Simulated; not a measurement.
## HfRu: frozen-core PAW against all-electron methods

```yaml
crystal:
  lattice:
    - [3.22500, 0.00000, 0.00000]
    - [0.00000, 3.22500, 0.00000]
    - [0.00000, 0.00000, 3.22500]
  atoms:
    - { symbol: Hf, position: [0.00000, 0.00000, 0.06202] }
    - { symbol: Ru, position: [0.50000, 0.50000, 0.50000] }
```

Atom numbers follow the list: Hf1, Ru2.

The conventional cell has a = 3.225 Å, b = 3.225 Å, c = 3.225 Å, α = 90.00°, β = 90.00°, γ = 90.00°. Hf (atom 1) is surrounded by 8 Ru at 2.68 to 2.91 Å. Around Ru (atom 2) lie 8 Hf at 2.68 to 2.91 Å.

The cell is COD entry 1523508, as deposited and not checked against the literature; nothing was relaxed. The listed cell was then made from it by scaling, straining or moving an atom.

No spin–orbit coupling, which matters for the heavy atoms here.

All numbers are computed: DFT, PBE, PAW with the program's default frozen-core files, scalar-relativistic; DFT, PBE, all-electron LAPW, scalar-relativistic.

For PAW: a Γ-centred 11×11×11 k mesh, Fermi–Dirac smearing of 0.08 eV, cutoff 420 eV, no spin polarisation. LAPW targets a basis error of 0.5 meV/atom. The runs share mesh, smearing and spin set-up. Plane-wave (PAW) pressures include the program's estimate of the Pulay term.

Stress and pressure are positive in compression.

The change that made this cell: atom 1 (Hf) moved by (0.0000, 0.0000, 0.2000) Å.

PAW results:

```json
{"quantity": "pressure (GPa)", "PAW": "7.00"}
{"quantity": "stress xx (GPa)", "PAW": "7.55"}
{"quantity": "stress zz (GPa)", "PAW": "5.91"}
{"quantity": "force on Hf1, z (eV/Å)", "PAW": "-1.322"}
{"quantity": "force on Ru2, z (eV/Å)", "PAW": "1.321"}
```

Task: What does LAPW (all electrons) give for the same quantities?

Result: 
| quantity | LAPW |
| --- | --- |
| pressure (GPa) | 6.99 |
| stress xx (GPa) | 7.54 |
| stress zz (GPa) | 5.90 |
| force on Hf1, z (eV/Å) | -1.320 |
| force on Ru2, z (eV/Å) | 1.320 |

Time and hardware: of two timed runs behind this (inputs of 2 atoms), the shorter needed 14 s of wall time and the longer 2.7 min, on one thread of Arm Neoverse V1. Launch command: `dft run input.yaml --threads 1 --pin off --max-ram 2048MiB --backend cpu --events-out ev --progress --plain --runs-dir out`. The hosts were shared, so the times are rough. The program was a development build.
